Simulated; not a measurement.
## MoS2: the effect of functional

MoS2:

```
Mo S
1.0
     1.60636    0.92743    6.19547
    -1.60636    0.92743    6.19547
     0.00000   -1.85487    6.19547
Mo S
1 2
Direct
  0.00000 0.00000 0.00000
  0.25000 0.25000 0.25000
  0.75000 0.75000 0.75000
```

Measurements of this composition are mostly on another form, of space group No. 194.

The cell isn't the ideal one: volume scaled by 1.04.

Alike in all runs:

| Quantity | Value |
| --- | --- |
| Program | unnamed code |
| Task | single point |
| Potentials or basis | all-electron LAPW, scalar-relativistic |
| Cutoff | 239 eV (chosen from the basis error) |
| Basis error allowed | 0.002 eV/atom |
| k mesh | 10 × 10 × 10 |
| Occupations | fermi-dirac, width 0.05 eV |
| Spin | no spin polarisation |

Question: One run gave: pressure 0.9 GPa; largest force 0.12 eV/Å. Which functional did it use?
A. LDA
B. r2SCAN
C. PBEsol

Answer: B.

```tsv
functional	pressure (GPa)	largest force (eV/Å)
LDA	-5.4	0.08
PBEsol	-2.8	0.09
r2SCAN	0.9	0.12
```

Caveats: the cell's inner coordinates are idealised or old, which leaves forces on the atoms.

Runs at the PBE level aren't shown here.

Wall-clock times with 3 atoms in the input: LDA single point, 26 s; PBEsol single point, 26 s; r2SCAN single point, 29 s. They ran on 2 threads of Arm Neoverse V1. This isn't a like-for-like benchmark. The hosts were shared with other jobs. The program was a development build.
